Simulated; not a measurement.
Here is a calculation.

Contents of input.yaml:

```yaml
crystal:
  lattice:
    - [3.0, 0.0, 0.0]
    - [0.0, 3.0, 0.0]
    - [0.0, 0.0, 3.38]
  atoms:
    - { symbol: Ru, position: [0.5, 0.5, 0.5] }
    - { symbol: Nb, position: [0.0, 0.0, 0.0] }
hamiltonian:
  xc: r2scan
  pseudopotentials: { kind: paw }
kpoints:
  mp_grid: { grid: [9, 9, 8] }
  band_path:
    path:
      - [[0.0, 0.0, 0.0], [0.0, 0.5, 0.0], [0.5, 0.5, 0.0], [0.0, 0.0, 0.0], [0.0, 0.0, 0.5], [0.0, 0.5, 0.5], [0.5, 0.5, 0.5], [0.0, 0.0, 0.5]]
      - [[0.0, 0.5, 0.0], [0.0, 0.5, 0.5]]
      - [[0.5, 0.5, 0.0], [0.5, 0.5, 0.5]]
    npoints: 14
scf:
  occupations: { method: fermi_dirac, width: 0.05 }
  n_extra_bands: 6
output:
  forces: true
  stress: true
  eigenvalues: true
  fatbands: true
```

Potentials or basis: built-in PAW.

The run is started by

```bash
$ dft run input.yaml --threads 2 --pin off --max-ram 5632MiB --backend cpu --events-out ev --progress --plain --runs-dir out
```

Problem. What does it give for the pressure?

Solution. 9.8 GPa.

Problem. What does it give for the band gap on the k mesh?

Solution. None (metal or under the smearing width).

Stress tensor (GPa, compression positive):
```
11.01  0.00  0.00
 0.00 11.01  0.00
 0.00  0.00  7.48
```

Caveat: the PAW data sets come from PBE, with cores solved anew for the run's functional, which leaves a small shift of forces and pressure.

Run time: the r2SCAN band structure behind this (2 atoms in its input) took 1.9 s of wall time on 2 threads of AMD EPYC 9R45 (Zen 5), with a peak memory of 0.43 GiB. The host was shared with other jobs. The program was a development build.
